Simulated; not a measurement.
CaB2H12O10, one structure, two calculations

Cell: a computed structure from the Materials Project (it need not be an observed phase), atoms as given.

Space group P2/c (No. 13); a = 8.0105, b = 6.5879, c = 8.0256 Å, β = 104.30°.

```csv
site,Wyckoff,site symmetry,x,y,z
Ca,2e,2,0.0000,0.9699,0.7500
B,4g,1,0.8162,0.2749,0.9320
H7,4g,1,0.3672,0.6665,0.5739
H8,4g,1,0.3781,0.9042,0.5958
H12,4g,1,0.3534,0.2328,0.4155
H13,4g,1,0.3378,0.1657,0.8029
H16,4g,1,0.7842,0.4766,0.2563
H20,4g,1,0.0825,0.3405,0.0134
O31,4g,1,0.7727,0.7464,0.5998
O32,4g,1,0.9955,0.7745,0.0342
O33,4g,1,0.4226,0.2106,0.0389
O37,4g,1,0.7742,0.4848,0.8721
O39,4g,1,0.7304,0.1158,0.8096
```

One atom of each set is listed.

First run. The numbers come from a DFT calculation (PBE, plane waves and PAW, scalar-relativistic, 420 eV cutoff, Γ-centred 3×3×3 k-points, Fermi–Dirac smearing 0.02 eV).

```json
{"site": "Ca", "V_zz (10²¹ V/m²)": "-0.53", "η": "0.23"}
{"site": "B", "V_zz (10²¹ V/m²)": "-0.18", "η": "0.97"}
{"site": "H7", "V_zz (10²¹ V/m²)": "3.04", "η": "0.13"}
{"site": "H8", "V_zz (10²¹ V/m²)": "3.17", "η": "0.11"}
{"site": "H12", "V_zz (10²¹ V/m²)": "2.99", "η": "0.08"}
{"site": "H13", "V_zz (10²¹ V/m²)": "3.33", "η": "0.09"}
{"site": "H16", "V_zz (10²¹ V/m²)": "3.51", "η": "0.06"}
{"site": "H20", "V_zz (10²¹ V/m²)": "2.99", "η": "0.08"}
{"site": "O31", "V_zz (10²¹ V/m²)": "10.23", "η": "0.83"}
{"site": "O32", "V_zz (10²¹ V/m²)": "10.39", "η": "0.74"}
{"site": "O33", "V_zz (10²¹ V/m²)": "-12.41", "η": "0.85"}
{"site": "O37", "V_zz (10²¹ V/m²)": "11.40", "η": "0.79"}
{"site": "O39", "V_zz (10²¹ V/m²)": "11.32", "η": "0.73"}
```

Second run. The same atoms and settings, except that the functional is r2SCAN and the cutoff is 500 eV.

Problem. Given the first result, estimate the second.

Solution. 

| site | V_zz | η | change of V_zz |
| --- | --- | --- | --- |
| Ca | -0.56 | 0.27 | -0.03 |
| B | -0.18 | 0.84 | 0.00 |
| H7 | 2.95 | 0.13 | -0.09 |
| H8 | 3.09 | 0.12 | -0.08 |
| H12 | 2.90 | 0.08 | -0.09 |
| H13 | 3.25 | 0.09 | -0.08 |
| H16 | 3.43 | 0.06 | -0.08 |
| H20 | 2.90 | 0.08 | -0.09 |
| O31 | 10.55 | 0.82 | +0.32 |
| O32 | 10.63 | 0.73 | +0.24 |
| O33 | -12.86 | 0.84 | -0.45 |
| O37 | 11.72 | 0.77 | +0.32 |
| O39 | 11.63 | 0.72 | +0.31 |

The largest change of V_zz is on O33, from -12.41 to -12.86. In per cent, |V_zz| changes by +6 on Ca, -3 to -2 on H, +2 to +4 on O (all sites that start above 0.5).

The lattice is static: at room temperature water may turn and average the couplings of its hydrogen.
For the second run: The largest force is 0.6 eV/Å, so the atoms aren't at the calculated equilibrium and relaxing them would move these values.

Time and hardware: of two timed runs behind this (inputs of 50 atoms), the shorter needed 84 s of wall time and the longer 2.4 min, on one thread of Arm Neoverse V1. Launch command: `dft run input.yaml --threads 1 --pin off --max-ram 2560MiB --backend cpu --events-out ev --progress --plain --runs-dir out`. The hosts were shared with other jobs. The program was a development build.
